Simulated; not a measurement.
# CoO2: the cost of one run

Computed with an electronic-structure code (DFT PBE+U (U = 2 eV, J = 0.5 eV on Co d), plane waves, PAW, unless a step's input says otherwise).

### Step 1. The system as given

The structure is trigonal, space group P-3m1 (No. 164). The conventional cell has a = 2.821 Å, b = 2.821 Å, c = 4.240 Å, α = 90.00°, β = 90.00°, γ = 120.00°. Co (site symmetry -3m) is surrounded by 6 O at 1.84 Å. O (site symmetry 3m) has 3 Co at 1.84 Å as nearest neighbours.

Coordinates:

```cif
data_structure
_symmetry_space_group_name_H-M 'P 1'
_symmetry_Int_Tables_number 1
_cell_length_a 2.8208
_cell_length_b 2.8208
_cell_length_c 4.2403
_cell_angle_alpha 90.000
_cell_angle_beta 90.000
_cell_angle_gamma 120.000
_cell_volume 29.22
loop_
_atom_site_label
_atom_site_type_symbol
_atom_site_fract_x
_atom_site_fract_y
_atom_site_fract_z
_atom_site_occupancy
Co1 Co 0.00000 0.00000 0.00000 1
O1 O 0.33333 0.66667 0.20000 1
O2 O 0.66667 0.33333 0.80000 1
```

Magnetic order typed: ferromagnetic.

An earlier series on this cell reached its lowest free state from «from atoms, symmetry kept, no search», perhaps among other starts.

### Step 2. Random orbitals: single harmonics, second filling

input.yaml reads:

```yaml
crystal:
  lattice:
    - [2.82079825, 0.0, 0.0]
    - [-1.41039912, 2.44288294, 0.0]
    - [0.0, 0.0, 4.24030027]
  atoms:
    - { symbol: Co, position: [0.0, 0.0, 0.0], spin: 1.0 }
    - { symbol: O, position: [0.3333333333, 0.6666666667, 0.2] }
    - { symbol: O, position: [0.6666666667, 0.3333333333, 0.8] }
basis:
  ecutwfc: 420
  ecutrho_ratio: 4
kpoints:
  mp_grid: { grid: [8, 8, 5] }
hamiltonian:
  xc: pbe
  hubbard:
    sites:
      - { site: 0, l: d, u: 2.0, j: 0.5, starting_ns: [{ spin: up, occupation_matrix: s0up }, { spin: down, occupation_matrix: s0down }] }
    occupation_matrices:
      s0up:
        matrix:
          - [0.97, 0.0, 0.0, 0.0, 0.0]
          - [0.0, 0.97, 0.0, 0.0, 0.0]
          - [0.0, 0.0, 0.97, 0.0, 0.0]
          - [0.0, 0.0, 0.0, 0.02, 0.0]
          - [0.0, 0.0, 0.0, 0.0, 0.02]
      s0down:
        matrix:
          - [0.02, 0.0, 0.0, 0.0, 0.0]
          - [0.0, 0.97, 0.0, 0.0, 0.0]
          - [0.0, 0.0, 0.02, 0.0, 0.0]
          - [0.0, 0.0, 0.0, 0.97, 0.0]
          - [0.0, 0.0, 0.0, 0.0, 0.02]
    ns_hold: { iters: 12 }
scf:
  occupations: { method: gaussian, width: 0.05 }
  lower_state_search: "off"
  max_iter: 150
output:
  forces: true
  stress: true
  eigenvalues: true
  populations: true
  hubbard: { sites: [{ site: 0, l: d }] }
magnetization:
  spin_polarized: true
```

The typed matrices put 0.97 on the chosen orbitals and 0.02 on the others, and are held for 12 cycles.

Command:

```
$ dft run input.yaml --threads 2 --pin off --max-ram 3072MiB --backend cpu --events-out ev --progress --plain --runs-dir out
```

**Question.** How long does this run take on 2 threads of Arm Neoverse V1, shared host, and how much memory does it need?

About 13 s, with a peak of 0.39 GiB.
